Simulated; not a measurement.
Space group Pm-3m (No. 221). a = 3.862 Å, b = 3.862 Å, c = 3.862 Å, α = 90.00°, β = 90.00°, γ = 90.00°
```tsv
atom	site	symmetry	x	y	z
Ca	1a	m-3m	0.0000	0.0000	0.0000
In	1b	m-3m	0.5000	0.5000	0.5000
```

Equation of state of this CaIn structure (not necessarily the ground state), with shape and atoms relaxed at each volume where symmetry leaves them free. It has no gap at any of these volumes. The calculation used DFT PBE, scalar-relativistic, plane waves, PAW.

Cutoff 420 eV; k points 12×12×12 on the computed 2-atom cell (Γ-centred); Gaussian smearing, width 0.10 eV; no spin polarisation.

| V (Å³/atom) | E − E(largest V) (meV/atom) | P (GPa) |
| --- | --- | --- |
| 25.354 | 29.72 | 5.82 |
| 26.218 | 3.42 | 4.00 |
| 27.082 | -13.80 | 2.44 |
| 27.947 | -23.30 | 1.12 |
| 28.811 | -26.22 | 0.00 |
| 29.675 | -23.54 | -0.95 |
| 30.540 | -16.08 | -1.76 |
| 31.692 | 0.00 | -2.63 |

Q: Fit a third-order Birch–Murnaghan equation to E(V).

A: V0 = 28.81 Å³/atom, B0 = 34 GPa, B0' = 4.4.

Wall-clock times with 2 atoms in the input, where recorded: PBE single point (7 runs), 2.7 to 3.4 s each on one thread (processor not recorded); PBE cell relaxation, 11 s on 2 threads of Arm Neoverse V1. This isn't a like-for-like benchmark. Some hosts were shared with other jobs. The program was a development build.
